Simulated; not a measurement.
# SiC: random displacements

Aim: for SiC, see what random moves of the atoms cost.

Method: DFT r2SCAN, scalar-relativistic, plane waves, PAW.

**1. Starting point**

The structure is hexagonal, space group P6_3mc (No. 186). Conventional cell: a = 3.076 Å, b = 3.076 Å, c = 5.048 Å, α = 90.00°, β = 90.00°, γ = 120.00°. Around Si (site symmetry 3m) lie 4 C at 1.87 to 1.94 Å. C (site symmetry 3m) is surrounded by 4 Si at 1.87 to 1.94 Å.

Structure file:

```xyz
4
Lattice="3.0760 0.0000 0.0000 -1.5380 2.6639 0.0000 0.0000 0.0000 5.0480" Properties=species:S:1:pos:R:3 pbc="T T T"
Si    0.0000    1.7759    0.0000
Si    1.5380    0.8880    2.5240
C     0.0000    1.7759    1.9435
C     1.5380    0.8880    4.4675
```

The cell is taken as given, not relaxed at this level.

**2. Zero of energy**

The reference gives a free energy of -1782.3560 eV, pressure 0.26 GPa, largest force 0.786 eV/Å and gap on the mesh 2.69 eV. It was computed beforehand with the settings of the runs below.

**3. Next: random displacements**

All atoms are moved at random with no net shift, in some cells together with a random strain.

**4. rms move = 0.403 Å**

File input.yaml:

```yaml
crystal:
  lattice:
    - [3.1154829127, 0.020845095, 0.0159360587]
    - [-1.5396890745, 2.6830939906, -0.0054036573]
    - [0.0261525589, 0.0048594114, 5.1289365667]
  atoms:
    - { symbol: Si, position: [0.4505952383, 0.8454681772, -0.0196289548] }
    - { symbol: Si, position: [0.5081017637, 0.1782427006, 0.5170352732] }
    - { symbol: C, position: [0.3312697473, 0.7274604656, 0.374306412] }
    - { symbol: C, position: [0.7100332506, 0.2488286565, 0.8982872696] }
basis:
  ecutwfc: 300.0
kpoints:
  mp_grid: { grid: [6, 6, 4] }
hamiltonian:
  xc: r2scan
scf:
  occupations: { method: gaussian, width: 0.05 }
output:
  forces: true
  stress: true
  eigenvalues: true
```

Started as:

```console
> dft run input.yaml --threads 1 --pin off --max-ram 2560MiB --backend cpu --events-out ev --progress --plain --runs-dir out
```

**5. Point rms move = 0.428 Å**

File input.yaml:

```yaml
crystal:
  lattice:
    - [3.062548461, -0.0429749416, 0.1041021908]
    - [-1.5684916217, 2.7070392132, -0.1434004035]
    - [0.1708414062, -0.1731043171, 4.801403009]
  atoms:
    - { symbol: Si, position: [0.3018737074, 0.6617125447, -0.100230958] }
    - { symbol: Si, position: [0.6842229497, 0.3854347467, 0.5613105741] }
    - { symbol: C, position: [0.4885944499, 0.7148365609, 0.3936176127] }
    - { symbol: C, position: [0.525308893, 0.2380161477, 0.9153027712] }
basis:
  ecutwfc: 300.0
kpoints:
  mp_grid: { grid: [6, 6, 4] }
hamiltonian:
  xc: r2scan
scf:
  occupations: { method: gaussian, width: 0.05 }
output:
  forces: true
  stress: true
  eigenvalues: true
```

**6. At rms move = 0.255 Å**

File input.yaml:

```yaml
crystal:
  lattice:
    - [3.0911556367, -0.0014326957, 0.0468234511]
    - [-1.5468185692, 2.5968591319, -0.0104373343]
    - [0.0768416512, 0.0245860991, 4.9174576622]
  atoms:
    - { symbol: Si, position: [0.3988772592, 0.7398252261, -0.0189317853] }
    - { symbol: Si, position: [0.6226093543, 0.2869231546, 0.4921232467] }
    - { symbol: C, position: [0.4228670837, 0.7228395384, 0.3773905099] }
    - { symbol: C, position: [0.5556463029, 0.2504120808, 0.9194180287] }
basis:
  ecutwfc: 300.0
kpoints:
  mp_grid: { grid: [6, 6, 4] }
hamiltonian:
  xc: r2scan
scf:
  occupations: { method: gaussian, width: 0.05 }
output:
  forces: true
  stress: true
  eigenvalues: true
```

**7. At rms move = 0.131 Å**

File input.yaml:

```yaml
crystal:
  lattice:
    - [3.0659900297, -0.0095125861, 0.0106716061]
    - [-1.541233156, 2.6253232063, -0.0172347108]
    - [0.0175131011, -0.0225480886, 5.0638019211]
  atoms:
    - { symbol: Si, position: [0.3046911281, 0.6375847483, 0.0180863997] }
    - { symbol: Si, position: [0.7036563707, 0.3553838382, 0.4951743495] }
    - { symbol: C, position: [0.336814503, 0.6311286876, 0.3866479395] }
    - { symbol: C, position: [0.6548379982, 0.3759027259, 0.8700913113] }
basis:
  ecutwfc: 300.0
kpoints:
  mp_grid: { grid: [6, 6, 4] }
hamiltonian:
  xc: r2scan
scf:
  occupations: { method: gaussian, width: 0.05 }
output:
  forces: true
  stress: true
  eigenvalues: true
```

**8. rms move = 0.320 Å**

File input.yaml:

```yaml
crystal:
  lattice:
    - [3.0718059001, -0.0044375692, -0.0309545173]
    - [-1.5397459977, 2.6591256948, 0.0297862371]
    - [-0.0507992505, 0.0271151035, 5.0584524911]
  atoms:
    - { symbol: Si, position: [0.3423795539, 0.6354169304, -0.0121595996] }
    - { symbol: Si, position: [0.652228875, 0.22904422, 0.5143914462] }
    - { symbol: C, position: [0.3796867784, 0.783105521, 0.325602123] }
    - { symbol: C, position: [0.6257047927, 0.3524333285, 0.9421660304] }
basis:
  ecutwfc: 300.0
kpoints:
  mp_grid: { grid: [6, 6, 4] }
hamiltonian:
  xc: r2scan
scf:
  occupations: { method: gaussian, width: 0.05 }
output:
  forces: true
  stress: true
  eigenvalues: true
```

(Steps that only read results are left out.)

What does the calculation give?

The runs gave:

| quantity | value |
| --- | --- |
| costliest cell | 4773.9 meV/atom at an rms move of 0.403 Å |

What this shows: The settings of these runs were drawn from a wide range and may not be converged. The cost runs from 174.6 to 4773.9 meV/atom. Energy over the square of the rms move lies between 8.7 and 29.5 eV/Å² per atom; a harmonic solid under isotropic random moves would keep it roughly constant, while strain and close contacts change it. The gap on the mesh, 2.69 eV at the start, reads zero at rms move = 0.428. The settings are coarse, so take the values as rough. Where forces pass 15 eV/Å atoms stand far too close, the PAW spheres overlap strongly and those numbers are rough.

**Sources of the measured values.**

The hexagonal space group P6₃mc covers several stackings of SiC, so each value below belongs to the polytype named.

For 6H at 292 K, polarised infrared reflectance puts the E1(TO) mode at 797.5 cm⁻¹ and the LO mode for E ⊥ c at a wavelength of 10.26 µm [2]. The TO value is a one-oscillator fit to a gray crystal, with reflectance scaled to a 97% maximum; the colour is linked to impurities that should not affect the main band [2].

For E ∥ c, A1(TO) is fitted at 787.8 cm⁻¹; its position is hard to constrain but clearly below that for E ⊥ c [2]. The corresponding A1(LO) is 966.9 cm⁻¹ with one oscillator and 968.9 cm⁻¹ with four [2]. Compiled 6H dielectric constants along c are 10.03 (static) and 6.70 (high-frequency) [3]. Their ratio, about 1.5, matches the squared LO/TO frequency ratio; this is a consistency check rather than independent support, since static constants of SiC are commonly derived from phonon frequencies by this very relation.

The four-oscillator fit adds weak features at 836.0 (broad), 883.7 and 888.5 cm⁻¹; the source suggests that impurities are connected with the strength of the folded modes [2]. A synthetic moissanite gem shows a further weak mode at 970.0 cm⁻¹ for E ⊥ c, which the source finds consistent with zone folding [2].

Hard X-ray photoemission from n-type 4H wafers, through about 10 nm of annealed SiO₂ on the Si face, gives C 1s at 282.7 eV, alike for four annealing atmospheres [6]. For the N₂-annealed sample, Si 1s lies at 1840.5 ± 0.1 eV, and Si 2s at 151.8 and 151.9 ± 0.1 eV with 6 and 4 keV photons [6]. These energies depend on the Fermi level, so splittings compare better with theory than absolute positions.

Compiled 6H bond lengths are 1.886 Å (three bonds) and 1.894 Å (along the stacking axis) [7]. Compiled cyclotron-resonance masses for 6H are 0.66 ± 0.02 (perpendicular) and 1.85 ± 0.03 m₀ (parallel) for holes, and 0.48 ± 0.02 m₀ for electrons (perpendicular) [8].

The compiled 6H indirect gap, 3.02 eV, is labelled room temperature [4] but matches the known low-temperature excitonic gap. Zero-point motion and exciton binding both place such an edge below a static quasiparticle gap.

Raman lines of a natural 6H grain from siliceous breccia include A1(LO) at 963.0 ± 0.3 cm⁻¹, below both infrared results, and E2(TO) at 762.0 and 783.0 ± 0.3 cm⁻¹ [1]. The E2 lines are unusual, lying some 5 cm⁻¹ below their customary positions.

Several compiled values are doubtful. The 4H c axis of 10.053 Å [3] is roughly 0.3% short. The 6H expansion along a, 4.3 × 10⁻⁶ /K [5], is too high for room temperature, where about 3 × 10⁻⁶ /K is usual. The 4H exciton binding energy of 35 meV [9] compares with a usual 20 meV. The 6H "optical phonon energy" of 0.104 eV [10] falls between the zone-centre TO and LO energies and represents neither.

Sources

[1] "Insight into the structural, elastic and electronic properties of a new orthorhombic 6O-SiC polytype" (2020, doi:10.1038/s41598-020-64415-4)
[2] "Optical properties of silicon carbide for astrophysical applications I. New laboratory infrared reflectance spectra and optical constants" (2008, arXiv:0803.1210)
[3] a printed reference work, on basic parameters of silicon carbide polytypes
[4] a printed reference work, on semiconductor band gaps, excitons and lattice parameters
[5] a printed reference work, on material properties of III-nitride semiconductors and SiC
[6] "Effects of nitridation on SiC/SiO$_2$ structures studied by hard X-ray photoelectron spectroscopy" (2019, arXiv:1912.06592)
[7] a printed reference work, on structural, mechanical and thermal properties of silicon carbide polytypes
[8] a printed reference work, on effective masses and transport in group IV semiconductors
[9] a printed reference work, on zinc oxide ultraviolet photodetectors and wide-gap semiconductors
[10] a printed reference work, on MESFET devices and semiconductor material properties

Cost: 6 of the runs behind this (r2SCAN single point; inputs of 4 atoms) needed 4.1 to 14 s of wall time each (median 13 s), on one thread of AMD EPYC (Zen 3). The hosts were shared, so the times are rough. The program was a development build.
